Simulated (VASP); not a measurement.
# Zr5B4 in VASP: work function with PBE

Aim: the work function of Zr5B4 with PBE.

Program: VASP 6.6.1. These are calculated values, not measurements. Logs are shortened: lines on timing, memory, paths and dates and some standing lists are left out, and cuts for length are marked.

## (1) The cell of the first run

The cell holds a slab with vacuum, 9 atoms: a = 3.288 Å, b = 3.288 Å, c = 25.739 Å, α = 90.00°, β = 90.00°, γ = 120.00°.

## (2) Work function, PBE (the (1 1 1) slab of ZrB, cut from the database cell, not relaxed)

INCAR reads:

```
ALGO = Normal
DIPOL = 0.5 0.5 0.500
EDIFF = 1E-6
ENCUT = 520
GGA = PE
IDIPOL = 3
ISIF = 2
ISMEAR = 0
LASPH = True
LCHARG = True
LDIPOL = True
LELF = True
LREAL = False
LVACPOTAV = True
LVHAR = True
LWAVE = False
NELM = 60
PREC = Accurate
SIGMA = 0.05
```

KPOINTS reads:

```
k-points
0
Gamma
  9 9 1
```

POSCAR reads:

```
Zr5B4
1.0
    3.2880465325      0.0000000000      0.0000000000
   -1.6440232663      2.8475318260      0.0000000000
    0.0000000000      0.0000000000     25.7387150069
Zr B
5 4
Direct
    0.6666666667      0.3333333333      0.2913898381
    0.3333333333      0.6666666667      0.3956949191
    0.0000000000      0.0000000000      0.5000000000
    0.6666666667      0.3333333333      0.6043050809
    0.3333333333      0.6666666667      0.7086101619
    0.0000000000      0.0000000000      0.3435423786
    0.6666666667      0.3333333333      0.4478474595
    0.3333333333      0.6666666667      0.5521525405
    0.0000000000      0.0000000000      0.6564576214
```

Potentials or basis: VASP PAW PBE potentials, release 64 (Zr_sv, B).

Started as:

```
$ cat potpaw_PBE.64/Zr_sv/POTCAR potpaw_PBE.64/B/POTCAR > POTCAR
$ mpirun -np 1 vasp_std > vasp.out
```

OUTCAR:

```text
EDIFF = 1E-6
   ENCUT = 520
   GGA = PE
   ISIF = 2
   ISMEAR = 0
   LASPH = True
   LREAL = False
   NELM = 60
   PREC = Accurate

 ion  position               nearest neighbor table
   1  0.667  0.333  0.291-   6 2.33   6 2.33   6 2.33   2 3.29   2 3.29   2 3.29
   2  0.333  0.667  0.396-   7 2.32   7 2.32   7 2.32   6 2.33   6 2.33   6 2.33   3 3.29   3 3.29
                             3 3.29   1 3.29   1 3.29   1 3.29
   3  0.000  0.000  0.500-   7 2.33   8 2.33   7 2.33   8 2.33   7 2.33   8 2.33   2 3.29   4 3.29
                             2 3.29   4 3.29   4 3.29   2 3.29
   4  0.667  0.333  0.604-   8 2.32   8 2.32   8 2.32   9 2.33   9 2.33   9 2.33   3 3.29   3 3.29
                             3 3.29   5 3.29   5 3.29   5 3.29
   5  0.333  0.667  0.709-   9 2.33   9 2.33   9 2.33   4 3.29   4 3.29   4 3.29
   6  0.000  0.000  0.344-   1 2.33   2 2.33   1 2.33   2 2.33   1 2.33   2 2.33
   7  0.667  0.333  0.448-   2 2.32   2 2.32   2 2.32   3 2.33   3 2.33   3 2.33
   8  0.333  0.667  0.552-   4 2.32   4 2.32   4 2.32   3 2.33   3 2.33   3 2.33
   9  0.000  0.000  0.656-   5 2.33   4 2.33   5 2.33   4 2.33   5 2.33   4 2.33

  LATTYP: Found a hexagonal cell.
 ALAT       =     3.2880465325
 C/A-ratio  =     7.8279655572

  Lattice vectors:

 A1 = (   3.2880465325,   0.0000000000,   0.0000000000)
 A2 = (  -1.6440232663,   2.8475318260,   0.0000000000)
 A3 = (   0.0000000000,   0.0000000000,  25.7387150069)

Analysis of symmetry for initial positions (statically):
=====================================================================
 Subroutine PRICEL returns:
 Original cell was already a primitive cell.

 Routine SETGRP: Setting up the symmetry group for a
 hexagonal supercell.

 Subroutine GETGRP returns: Found 12 space group operations
 (whereof 12 operations were pure point group operations)
 out of a pool of 24 trial point group operations.

The static configuration has the point symmetry D_3d.

Analysis of symmetry for dynamics (positions and initial velocities):
=====================================================================
 Subroutine PRICEL returns:
 Original cell was already a primitive cell.

 Routine SETGRP: Setting up the symmetry group for a
 hexagonal supercell.

 Subroutine GETGRP returns: Found 12 space group operations
 (whereof 12 operations were pure point group operations)
 out of a pool of 24 trial point group operations.

The dynamic configuration has the point symmetry D_3d.

 Subroutine INISYM returns: Found 12 space group operations
 (whereof 12 operations are pure point group operations),
 and found     1 'primitive' translations

[... 110 lines left out ...]
   ISMEAR =     0;   SIGMA  =   0.05  broadening in eV -4-tet -1-fermi 0-gaus
   EFERMI_NEDOS =   21; number of points for ismear=-14 and -15
   IALGO  =     38    algorithm
   IMIX   =      4    mixing-type and parameters
     AMIX     =   0.40;   BMIX     =  1.00
     AMIX_MAG =   1.60;   BMIX_MAG =  1.00
  volume/ion in A,a.u.               =      26.78       180.70
  Fermi-wavevector in a.u.,A,eV,Ry     =   1.094430  2.068172 16.296736  1.197776
  Thomas-Fermi vector in A             =   2.230734
   LORBIT       =      0    0 simple, 1 ext, 2 COOP (PROOUT), +10 PAW based schemes
   GGA     = PE    functional components
   LHFCALC =     F    Hartree Fock is set to
   AEXX    =    0.0000 exact exchange contribution
   IVDW    =     0    specifies the selected vdW correction
   LEPSILON=     F    determine dielectric tensor
   LRPA    =     F    only Hartree local field effects (RPA)
 non-spin polarized calculation
 Gauss-broadening in eV      SIGMA  =   0.05
  energy-cutoff  :      520.00
  volume of cell :      240.99
 maximum number of plane-waves:      6552
   NGX = 13   NGY = 13   NGZ = 95

 dipolmoment           0.000000      0.000000      0.000000 electrons x Angstroem

 number of electron      71.9999999 magnetization

 dipolmoment           0.000000      0.000000     -0.000000 electrons x Angstroem

 Free energy of the ion-electron system (eV)
  ---------------------------------------------------
  ext. energy  EPLUGINS =         0.00000000
  ---------------------------------------------------
  free energy    TOTEN  =       -70.01980811 eV

  energy without entropy =      -70.00899886  energy(sigma->0) =      -70.01440348

 E-fermi :   2.9522     XC(G=0):  -7.0382

 val. band max:        2.9506420099   @ k =   0.3333  -0.0000   0.0000
 cond. band min:       2.9548569204   @ k =   0.3333  -0.0000   0.0000
 fundamental gap:      0.0042149105
 Fermi energy:         2.9522158816

 k-point     1 :       0.0000    0.0000    0.0000
  band No.  band energies     occupation
      1     -45.5407      2.00000
      2     -45.5407      2.00000
      3     -44.0026      2.00000
      4     -43.9962      2.00000
      5     -43.7238      2.00000
      6     -23.7668      2.00000
[... 541 lines left out ...]
     42       6.1281      0.00000
     43       7.1350      0.00000

------------------------ aborting loop because EDIFF is reached ----------------------------------------

  FORCE on cell =-STRESS in cart. coord.  units (eV):
  Direction    XX          YY          ZZ          XY          YZ          ZX
  --------------------------------------------------------------------------------------
  -------------------------------------------------------------------------------------
  Total       18.2576589     18.2576589     15.6848053     -0.0000000     -0.0000000      0.0000000
  in kB      121.3842300    121.3842300    104.2788690     -0.0000000     -0.0000000      0.0000000
  external PRESSURE =     115.6824430 kB  Pullay stress =       0.0000000 kB

 VOLUME and BASIS-vectors are now :
 -----------------------------------------------------------------------------
  energy-cutoff  :      520.00
  volume of cell :      240.99
      direct lattice vectors                 reciprocal lattice vectors
     3.288046533  0.000000000  0.000000000     0.304131949  0.175590663  0.000000000
    -1.644023266  2.847531826  0.000000000     0.000000000  0.351181325  0.000000000
     0.000000000  0.000000000 25.738715007     0.000000000  0.000000000  0.038851978

 POSITION                                       TOTAL-FORCE (eV/Angst)
 -----------------------------------------------------------------------------------
      1.64402      0.94918      7.50000        -0.000000      0.000000      0.005184
     -0.00000      1.89835     10.18468        -0.000000     -0.000000     -0.521435
      0.00000      0.00000     12.86936         0.000000      0.000000      0.000000
      1.64402      0.94918     15.55404         0.000000      0.000000      0.521435
     -0.00000      1.89835     18.23872         0.000000     -0.000000     -0.005184
      0.00000      0.00000      8.84234         0.000000     -0.000000     -1.688089
      1.64402      0.94918     11.52702        -0.000000      0.000000      0.221053
     -0.00000      1.89835     14.21170        -0.000000     -0.000000     -0.221053
      0.00000      0.00000     16.89638         0.000000      0.000000      1.688089
 -----------------------------------------------------------------------------------
    total drift:                               -0.000000      0.000000     -0.000000

  FREE ENERGIE OF THE ION-ELECTRON SYSTEM (eV)
  ---------------------------------------------------
  free  energy   TOTEN  =       -70.0198081061 eV

  energy  without entropy=      -70.0089988626  energy(sigma->0) =      -70.01440348

 vacuum level on the upper side and lower side of the slab         7.033         7.033
```

OSZICAR:

```text
N       E                     dE             d eps       ncg     rms          rms(c)
DAV:   1     0.769219820127E+03    0.76922E+03   -0.37635E+04  1144   0.155E+03
DAV:   2    -0.151624443561E+02   -0.78438E+03   -0.76968E+03  1237   0.457E+02
DAV:   3    -0.832253344024E+02   -0.68063E+02   -0.67069E+02  1645   0.104E+02
[... 14 lines left out ...]
DAV:  18    -0.700197908789E+02    0.23733E-03   -0.17133E-03  1269   0.834E-02    0.291E-02
DAV:  19    -0.700198682892E+02   -0.77410E-04   -0.68960E-04  1216   0.602E-02    0.448E-02
DAV:  20    -0.700197927044E+02    0.75585E-04   -0.37083E-04  1184   0.409E-02    0.902E-03
DAV:  21    -0.700198059723E+02   -0.13268E-04   -0.13366E-05  1024   0.114E-02    0.532E-03
DAV:  22    -0.700198072957E+02   -0.13234E-05   -0.46211E-06   800   0.543E-03    0.135E-03
DAV:  23    -0.700198081061E+02   -0.81045E-06   -0.15497E-06   744   0.337E-03
   1 F= -.70019808E+02 E0= -.70014403E+02  d E =-.108092E-01
```

Run time: 2.1 min. Hardware: 1 thread of Intel Xeon 6975P-C (Granite Rapids), shared host; peak memory 0.36 GiB.

Results:

* Free energy: -70.0198 eV
* Largest force: 1.688 eV/Å
* Band gap on the k mesh: none (metal or under the smearing width)
* Work function of the upper face: 4.08 eV
* Work function of the lower face: 4.08 eV

Forces on the atoms (eV/Å):
```
Zr   0.000  0.000  0.005
Zr   0.000  0.000 -0.521
Zr   0.000  0.000  0.000
Zr   0.000  0.000  0.521
Zr   0.000  0.000 -0.005
B    0.000  0.000 -1.688
B    0.000  0.000  0.221
B    0.000  0.000 -0.221
B    0.000  0.000  1.688
```
